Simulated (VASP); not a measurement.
# GaAs (P6_3mc) in VASP: settings compared, part 2 of 3

VASP 6.6.1.

## Step 4: Band structure, PBEsol

Contents of INCAR:

```
PREC = Accurate ; ENCUT = 520
EDIFF = 1E-7 ; ISMEAR = -1
SIGMA = 0.05 ; LREAL = False
LASPH = True ; NELM = 100
ALGO = Fast ; ISIF = 2
LWAVE = False ; LCHARG = False
GGA = PS ; NBANDS = 26
```

Contents of KPOINTS:

```
regular mesh
0
Gamma
  8 8 4
```

Contents of POSCAR:

```
GaAs
1.0
    3.9935904432      0.0000000000      0.0000000000
   -1.9967952216      3.4585507761      0.0000000000
    0.0000000000      0.0000000000      6.5861091900
As Ga
2 2
Direct
    0.6666666667      0.3333333333      0.8740159000
    0.3333333333      0.6666666667      0.3740159000
    0.6666666667      0.3333333333      0.4999841000
    0.3333333333      0.6666666667      0.9999841000
```

Contents of KPOINTS_OPT:

```
path GMKGALHA,LM,KH
20
line-mode
reciprocal
 0.0000000000  0.0000000000  0.0000000000  G
 0.5000000000  0.0000000000  0.0000000000  M

 0.5000000000  0.0000000000  0.0000000000  M
 0.3333333333  0.3333333333  0.0000000000  K

 0.3333333333  0.3333333333  0.0000000000  K
 0.0000000000  0.0000000000  0.0000000000  G

 0.0000000000  0.0000000000  0.0000000000  G
 0.0000000000  0.0000000000  0.5000000000  A

 0.0000000000  0.0000000000  0.5000000000  A
 0.5000000000  0.0000000000  0.5000000000  L

 0.5000000000  0.0000000000  0.5000000000  L
 0.3333333333  0.3333333333  0.5000000000  H

 0.3333333333  0.3333333333  0.5000000000  H
 0.0000000000  0.0000000000  0.5000000000  A

 0.5000000000  0.0000000000  0.5000000000  L
 0.5000000000  0.0000000000  0.0000000000  M

 0.3333333333  0.3333333333  0.0000000000  K
 0.3333333333  0.3333333333  0.5000000000  H
```

Potentials or basis: VASP PAW PBE potentials, release 64 (As, Ga_d).

Started as:

```bash
cat potpaw_PBE.64/As/POTCAR potpaw_PBE.64/Ga_d/POTCAR > POTCAR
mpirun -np 1 vasp_std > vasp.out
```

OUTCAR:

```text
PREC = Accurate
   ENCUT = 520
   EDIFF = 1E-7
   ISMEAR = -1
   LREAL = False
   LASPH = True
   NELM = 100
   ISIF = 2
   GGA = PS

 ion  position               nearest neighbor table
   1  0.667  0.333  0.874-   4 2.45   4 2.45   4 2.45   3 2.46
   2  0.333  0.667  0.374-   3 2.45   3 2.45   3 2.45   4 2.46
   3  0.667  0.333  0.500-   2 2.45   2 2.45   2 2.45   1 2.46
   4  0.333  0.667  1.000-   1 2.45   1 2.45   1 2.45   2 2.46

  LATTYP: Found a hexagonal cell.
 ALAT       =     3.9935904432
 C/A-ratio  =     1.6491699096

  Lattice vectors:

 A1 = (   3.9935904432,   0.0000000000,   0.0000000000)
 A2 = (  -1.9967952216,   3.4585507761,   0.0000000000)
 A3 = (   0.0000000000,   0.0000000000,   6.5861091900)

Analysis of symmetry for initial positions (statically):
=====================================================================
 Subroutine PRICEL returns:
 Original cell was already a primitive cell.

 Routine SETGRP: Setting up the symmetry group for a
 hexagonal supercell.

 Subroutine GETGRP returns: Found 12 space group operations
 (whereof  6 operations were pure point group operations)
 out of a pool of 24 trial point group operations.

The static configuration has the point symmetry C_3v.
 The point group associated with its full space group is C_6v.

Analysis of symmetry for dynamics (positions and initial velocities):
=====================================================================
 Subroutine PRICEL returns:
 Original cell was already a primitive cell.

 Routine SETGRP: Setting up the symmetry group for a
 hexagonal supercell.

 Subroutine GETGRP returns: Found 12 space group operations
 (whereof  6 operations were pure point group operations)
 out of a pool of 24 trial point group operations.

[... 121 lines left out ...]
   EFERMI_NEDOS =   21; number of points for ismear=-14 and -15
   IALGO  =     68    algorithm
   IMIX   =      4    mixing-type and parameters
     AMIX     =   0.40;   BMIX     =  1.00
     AMIX_MAG =   1.60;   BMIX_MAG =  1.00
  volume/ion in A,a.u.               =      22.74       153.47
  Fermi-wavevector in a.u.,A,eV,Ry     =   1.201933  2.271323 19.655549  1.444642
  Thomas-Fermi vector in A             =   2.337728
   LORBIT       =      0    0 simple, 1 ext, 2 COOP (PROOUT), +10 PAW based schemes
   GGA     = PS    functional components
   LHFCALC =     F    Hartree Fock is set to
   AEXX    =    0.0000 exact exchange contribution
   IVDW    =     0    specifies the selected vdW correction
   LEPSILON=     F    determine dielectric tensor
   LRPA    =     F    only Hartree local field effects (RPA)
 non-spin polarized calculation
 RMM-DIIS sequential band-by-band and
  energy-cutoff  :      520.00
  volume of cell :       90.97
 maximum number of plane-waves:      2475
 NGX is ok and might be reduce to    30
   NGX = 15   NGY = 15   NGZ = 25

 number of electron      35.9999964 magnetization

 Free energy of the ion-electron system (eV)
  ---------------------------------------------------
  ext. energy  EPLUGINS =         0.00000000
  ---------------------------------------------------
  free energy    TOTEN  =       -18.13672044 eV

  energy without entropy =      -18.13662170  energy(sigma->0) =      -18.13667107

 E-fermi :   4.0646     XC(G=0):  -9.7364

 val. band max:        3.8404231038   @ k =   0.0000   0.0000   0.0000
 cond. band min:       4.2507116268   @ k =   0.0000   0.0000   0.0000
 fundamental gap:      0.4102885230
 Fermi energy:         4.0645982302

 k-point     1 :       0.0000    0.0000    0.0000
  band No.  band energies     occupation
      1     -11.1059      2.00000
      2     -11.0271      2.00000
      3     -11.0239      2.00000
      4     -11.0239      2.00000
      5     -11.0115      2.00000
      6     -11.0115      2.00000
[... 685 lines left out ...]
     25      11.6008      0.00000
     26      11.6042      0.00000

 [... further k-points ...]

------------------------ aborting loop because EDIFF is reached ----------------------------------------

  FORCE on cell =-STRESS in cart. coord.  units (eV):
  Direction    XX          YY          ZZ          XY          YZ          ZX
  --------------------------------------------------------------------------------------
  -------------------------------------------------------------------------------------
  Total       -0.0655235     -0.0655235     -0.1370639      0.0000000     -0.0000000     -0.0000000
  in kB       -1.1540405     -1.1540405     -2.4140553      0.0000000     -0.0000000     -0.0000000
  external PRESSURE =      -1.5740454 kB  Pullay stress =       0.0000000 kB

 VOLUME and BASIS-vectors are now :
 -----------------------------------------------------------------------------
  energy-cutoff  :      520.00
  volume of cell :       90.97
      direct lattice vectors                 reciprocal lattice vectors
     3.993590443  0.000000000  0.000000000     0.250401240  0.144569223  0.000000000
    -1.996795222  3.458550776  0.000000000     0.000000000  0.289138447  0.000000000
     0.000000000  0.000000000  6.586109190     0.000000000  0.000000000  0.151834713

 POSITION                                       TOTAL-FORCE (eV/Angst)
 -----------------------------------------------------------------------------------
      1.99680      1.15285      5.75636         0.000000     -0.000000     -0.007281
     -0.00000      2.30570      2.46331        -0.000000      0.000000     -0.007281
      1.99680      1.15285      3.29295        -0.000000      0.000000      0.007281
     -0.00000      2.30570      6.58600         0.000000      0.000000      0.007281
 -----------------------------------------------------------------------------------
    total drift:                               -0.000000     -0.000000      0.000149

  FREE ENERGIE OF THE ION-ELECTRON SYSTEM (eV)
  ---------------------------------------------------
  free  energy   TOTEN  =       -18.1367204372 eV

  energy  without entropy=      -18.1366216975  energy(sigma->0) =      -18.13667107
```

Wall time 2.8 min (1 thread of AMD EPYC 9R45 (Zen 5), shared host); peak memory 0.23 GiB.

Results:

* Free energy: -18.1367 eV
* Pressure: -0.2 GPa
* Largest force: 0.007 eV/Å
* Band gap on the k mesh: 0.41 eV, direct
* Band gap along the path: 0.41 eV, direct

Forces in eV/Å, atoms in the order of the input:
```
As   0.000  0.000 -0.007
As   0.000  0.000 -0.007
Ga   0.000  0.000  0.007
Ga   0.000  0.000  0.007
```

Stress tensor (GPa, compression positive):
```
-0.12  0.00  0.00
 0.00 -0.12  0.00
 0.00  0.00 -0.24
```

Levels at the corners of the path, in eV from the valence-band top:
```tsv
point	band 14	band 15	band 16	band 17	band 18	band 19	band 20	band 21	band 22	band 23
Γ	-1.26	-1.26	-0.19	0.00	0.00	0.41	0.63	3.44	3.44	3.80
M	-5.88	-4.15	-2.74	-2.46	-1.23	1.23	2.23	3.70	4.50	5.48
M	-5.88	-4.15	-2.74	-2.46	-1.23	1.23	2.23	3.70	4.50	5.48
K	-6.32	-4.59	-3.10	-3.10	-2.86	2.10	4.69	4.69	6.24	6.24
K	-6.32	-4.59	-3.10	-3.10	-2.86	2.10	4.69	4.69	6.24	6.24
Γ	-1.26	-1.26	-0.19	0.00	0.00	0.41	0.63	3.44	3.44	3.80
Γ	-1.26	-1.26	-0.19	0.00	0.00	0.41	0.63	3.44	3.44	3.80
A	-4.30	-0.72	-0.72	-0.72	-0.72	1.37	1.37	4.25	4.25	4.25
A	-4.30	-0.72	-0.72	-0.72	-0.72	1.37	1.37	4.25	4.25	4.25
L	-6.77	-2.23	-2.23	-2.11	-2.11	1.20	1.20	2.83	2.83	6.77
L	-6.77	-2.23	-2.23	-2.11	-2.11	1.20	1.20	2.83	2.83	6.77
H	-6.77	-3.89	-3.89	-1.76	-1.76	1.98	1.98	4.63	4.63	6.15
H	-6.77	-3.89	-3.89	-1.76	-1.76	1.98	1.98	4.63	4.63	6.15
A	-4.30	-0.72	-0.72	-0.72	-0.72	1.37	1.37	4.25	4.25	4.25
L	-6.77	-2.23	-2.23	-2.11	-2.11	1.20	1.20	2.83	2.83	6.77
M	-5.88	-4.15	-2.74	-2.46	-1.23	1.23	2.23	3.70	4.50	5.48
K	-6.32	-4.59	-3.10	-3.10	-2.86	2.10	4.69	4.69	6.24	6.24
H	-6.77	-3.89	-3.89	-1.76	-1.76	1.98	1.98	4.63	4.63	6.15
```

Caveat: the PAW data sets were made with another functional, which shifts forces and pressure a little.

## Step 5: Band structure, PBE

POSCAR is that of step 4.

Contents of INCAR.step1:

```
SYSTEM = GaAs
ALGO = Normal
EDIFF = 1E-7
ENCUT = 500
GGA = PE
ISIF = 2
ISMEAR = -1
LASPH = .TRUE.
LCHARG = .TRUE.
LREAL = .FALSE.
LWAVE = .FALSE.
NELM = 100
PREC = Accurate
SIGMA = 0.05
```

Contents of KPOINTS.step1:

```
k-points
0
G
  8 8 4
  0 0 0
```

Contents of INCAR.step2:

```
SYSTEM = GaAs
ALGO = Normal
EDIFF = 1E-7
ENCUT = 500
GGA = PE
ICHARG = 11
ISIF = 2
ISMEAR = 0
LASPH = .TRUE.
LCHARG = .FALSE.
LREAL = .FALSE.
LWAVE = .FALSE.
NELM = 100
PREC = Accurate
SIGMA = 0.05
```

Contents of KPOINTS.step2:

```
path GMKGALHA,LM,KH
15
line-mode
reciprocal
 0.0000000000  0.0000000000  0.0000000000  G
 0.5000000000  0.0000000000  0.0000000000  M

 0.5000000000  0.0000000000  0.0000000000  M
 0.3333333333  0.3333333333  0.0000000000  K

 0.3333333333  0.3333333333  0.0000000000  K
 0.0000000000  0.0000000000  0.0000000000  G

 0.0000000000  0.0000000000  0.0000000000  G
 0.0000000000  0.0000000000  0.5000000000  A

 0.0000000000  0.0000000000  0.5000000000  A
 0.5000000000  0.0000000000  0.5000000000  L

 0.5000000000  0.0000000000  0.5000000000  L
 0.3333333333  0.3333333333  0.5000000000  H

 0.3333333333  0.3333333333  0.5000000000  H
 0.0000000000  0.0000000000  0.5000000000  A

 0.5000000000  0.0000000000  0.5000000000  L
 0.5000000000  0.0000000000  0.0000000000  M

 0.3333333333  0.3333333333  0.0000000000  K
 0.3333333333  0.3333333333  0.5000000000  H
```

Potentials or basis: VASP PAW PBE potentials, release 64 (As, Ga).

Started as:

```bash
cat potpaw_PBE.64/As/POTCAR potpaw_PBE.64/Ga/POTCAR > POTCAR
cp INCAR.step1 INCAR
cp KPOINTS.step1 KPOINTS
mpirun -np 1 vasp_std > vasp.out
cp INCAR.step2 INCAR
cp KPOINTS.step2 KPOINTS
mpirun -np 1 vasp_std > vasp.out
```

Wall time 54 s (1 thread of AMD EPYC 9R45 (Zen 5), shared host); peak memory 0.26 GiB.

It converged, with:

- Band gap on the k mesh: 0.53 eV, direct
- Band gap along the path: 0.53 eV, direct

Levels at the corners of the path, in eV from the valence-band top:
```csv
point,band 5,band 6,band 7,band 8,band 9,band 10,band 11,band 12
Γ,-1.24,-0.18,0.00,0.00,0.53,0.74,3.52,3.52
M,-4.10,-2.71,-2.42,-1.22,1.34,2.33,3.80,4.58
M,-4.10,-2.71,-2.42,-1.22,1.34,2.33,3.80,4.58
K,-4.52,-3.06,-3.06,-2.83,2.23,4.74,4.74,6.34
K,-4.52,-3.06,-3.06,-2.83,2.23,4.74,4.74,6.34
Γ,-1.24,-0.18,0.00,0.00,0.53,0.74,3.52,3.52
Γ,-1.24,-0.18,0.00,0.00,0.53,0.74,3.52,3.52
A,-0.71,-0.71,-0.71,-0.71,1.48,1.48,4.33,4.33
A,-0.71,-0.71,-0.71,-0.71,1.48,1.48,4.33,4.33
L,-2.20,-2.20,-2.09,-2.09,1.31,1.31,2.94,2.94
L,-2.20,-2.20,-2.09,-2.09,1.31,1.31,2.94,2.94
H,-3.84,-3.84,-1.74,-1.74,2.08,2.08,4.75,4.75
H,-3.84,-3.84,-1.74,-1.74,2.08,2.08,4.75,4.75
A,-0.71,-0.71,-0.71,-0.71,1.48,1.48,4.33,4.33
L,-2.20,-2.20,-2.09,-2.09,1.31,1.31,2.94,2.94
M,-4.10,-2.71,-2.42,-1.22,1.34,2.33,3.80,4.58
K,-4.52,-3.06,-3.06,-2.83,2.23,4.74,4.74,6.34
H,-3.84,-3.84,-1.74,-1.74,2.08,2.08,4.75,4.75
```

Caveat: the log is that of the step along the path at fixed density, whose energy, stress, charges and moments have no meaning.

(Continued in part 3 of 3.)
